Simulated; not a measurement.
Trial inputs on AlPt

The reference input for the program (plane-wave DFT with PAW):

```yaml
crystal:
  lattice:
    - [3.091546, 0.0, 0.0]
    - [0.0, 3.091546, 0.0]
    - [0.0, 0.0, 3.091546]
  atoms:
    - { symbol: Al, position: [0.0, 0.0, 0.0] }
    - { symbol: Pt, position: [0.5, 0.5, 0.5] }
basis:
  ecutwfc: 420
kpoints:
  mp_grid: { grid: [6, 6, 6] }
hamiltonian:
  xc: pbe
scf:
  occupations: { method: gaussian, width: 0.1 }
output:
  forces: true
  stress: true
  eigenvalues: true
```

Command:

```bash
dft run input.yaml --threads 1 --pin off --max-ram 1331MiB --backend cpu --events-out ev --progress --plain --runs-dir out
```

The run converges in 6 SCF iterations on 20 irreducible k-points: pressure 0.08 GPa, no gap.

The inputs are trials, many of them unsound on purpose. Their numbers show the effect of the settings and aren't properties of the material. Each trial's input is given as a difference from the reference's; energies are extrapolated to zero smearing where there is one, and pressure is positive in compression.

Trial 1:

```diff
 basis:
-  ecutwfc: 420
+  ecutwfc: "21 Ha"
```

The run converges in 6 SCF iterations on 20 irreducible k-points: energy 1.25 meV per atom below the reference, pressure 0.07 GPa, no gap.

Trial 2:

```diff
 basis:
+  ecutrho_ratio: 5
 scf:
+  mixing: { algorithm: broyden, ndim: 1, beta: 1.0, preconditioner: none }
+  initial_density: { chi_scale: 0, normalization: atom }
+  max_iter: 2
+  convergence: { accept_max_iter: true }
```

It warns that the printed bands weren't solved further after the SCF. The run stops unconverged after 2 SCF iterations (the limit was accepted, so it prints numbers of an unconverged density).

Next try, with these keys changed back:

```diff
 scf:
-  max_iter: 2
-  convergence: { accept_max_iter: true }
+  max_iter: 79
```

The run converges in 8 SCF iterations on 20 irreducible k-points: the reference's energy to 0.01 meV per atom, pressure 0.07 GPa, no gap.

Trial 3:

```diff
 kpoints:
-  mp_grid: { grid: [6, 6, 6] }
+  mp_grid: { kspacing: 1.5 }
 hamiltonian:
-  xc: pbe
+  xc: revpbe0
 scf:
-  occupations: { method: gaussian, width: 0.1 }
+  occupations: { method: cold, width: 0.052 }
+  n_extra_bands: 12
+  max_iter: 100
```

The run converges in 25 SCF iterations on 4 irreducible k-points: pressure 6.45 GPa, no gap. It warns that the count of filled bands differs between k-points; that the threshold of exact exchange is loose for the stress; that the SCF threshold is loose for the stress.

Trial 4:

```diff
 hamiltonian:
-  xc: pbe
+  xc: rpbe
```

The run converges in 6 SCF iterations on 20 irreducible k-points: pressure 3.18 GPa, no gap.

Trial 5:

```diff
 crystal:
+  symmetry: { tolerance: 0.01 }
 basis:
-  ecutwfc: 420
+  ecutwfc: "21 Ry"
 scf:
+  mixing: { algorithm: broyden, ndim: 3, preconditioner: kerker_dos }
+  max_iter: 100
```

The run converges in 6 SCF iterations on 20 irreducible k-points: energy 169 meV per atom above the reference, pressure 1.15 GPa, no gap. It warns that the cutoff lies under the recommended one, 420 eV for these potentials.

Cost: 7 timed runs behind this (inputs of 2 atoms; 1 unconverged or failed) lasted 2.1 to 12 s of wall time each (median 2.5 s), on one thread (processor not recorded). Among them: PBE single point (4 runs), 2.1 to 2.5 s each; RPBE single point, 3.2 s; revPBE0 single point, 12 s. This isn't a like-for-like benchmark. The program was a development build.
